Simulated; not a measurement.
Input and command of a calculation (plane waves; scalar-relativistic PAW potentials unless the input names others):

```yaml
crystal:
  lattice:
    - [3.7654516749, 0.0, 0.0]
    - [-1.8827258374, 3.2609768072, 0.0]
    - [0.0, 0.0, 4.7627423507]
  atoms:
    - { symbol: Pt, position: [0.0, 0.0, 0.0] }
    - { symbol: Se, position: [0.3333333333, 0.6666666667, 0.2685880547] }
    - { symbol: Se, position: [0.6666666667, 0.3333333333, 0.7314119453] }
basis:
  ecutwfc: 420
kpoints:
  mp_grid: { grid: [12, 12, 10], kspacing: 0.3 }
hamiltonian:
  xc: pbe
  dispersion: d3bj
scf:
  occupations: { method: fermi_dirac, width: 0.15 }
  max_iter: 50
output:
  forces: true
  eigenvalues: true
  stress: true
```

```bash
dft run input.yaml --threads 1 --pin off --max-ram 3072MiB --backend cpu --events-out ev --progress --plain --runs-dir out
```

Question: Will this input run?

Answer: The program refuses it, because of a mesh typed together with a spacing (kpoints.mp_grid.kspacing: not typed → 0.3). Without that key it is accepted.

Abridged log:
```
Error: invalid value for `kpoints.mp_grid.kspacing`: mutually exclusive with `grid` — set one or the other
```